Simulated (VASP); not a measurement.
**YbH3: equation of state with PBE**

The system is YbH3.

```
Yb H
1.0
     0.00000    2.60497    2.60497
     2.60497    0.00000    2.60497
     2.60497    2.60497    0.00000
Yb H
1 3
Direct
  0.00000 0.00000 0.00000
  0.50000 0.50000 0.50000
  0.25000 0.25000 0.25000
  0.75000 0.75000 0.75000
```

The cell comes from a database or a generator and needn't be the stable form of this composition.

```json
{
 "Program": "VASP 6.6.1",
 "Task": "equation of state",
 "Functional": "PBE",
 "Potentials or basis": "VASP PAW PBE potentials, release 64 (Yb, H)",
 "Cutoff": "520 eV",
 "k mesh": "9 × 9 × 9",
 "Occupations": "fermi-dirac, width 0.05 eV",
 "Spin": "collinear spin, ferromagnetic start",
 "Starting moments": "[1.0, 0.0, 0.0, 0.0] μB",
 "Further INCAR settings": "ALGO = Normal; EDIFF = 1e-07; NBANDS = 26"
}
```

| Item | Value |
| --- | --- |
| Equilibrium volume | 8.22 Å³/atom (rough: see the caveat) |
| Bulk modulus | 84 GPa (rough) |

Energy against volume, from the lowest point:
| volume (Å³/atom) | energy (meV/atom) |
| --- | --- |
| 8.308 | 0.00 |
| 8.485 | 1.87 |
| 8.662 | 5.43 |
| 8.839 | 10.53 |
| 9.015 | 17.00 |
| 9.192 | 24.71 |
| 9.369 | 33.54 |

All runs of the series together: 12 min on 1 thread of Intel(R) Xeon(R) Platinum 8488C (Sapphire Rapids), on a shared host.

Caveat: the minimum lies near or beyond the end of the volumes run; without U or exact exchange the f levels are misplaced, which can close gaps and shift moments and volumes. The state reached can hang on the start; a lower one may exist.
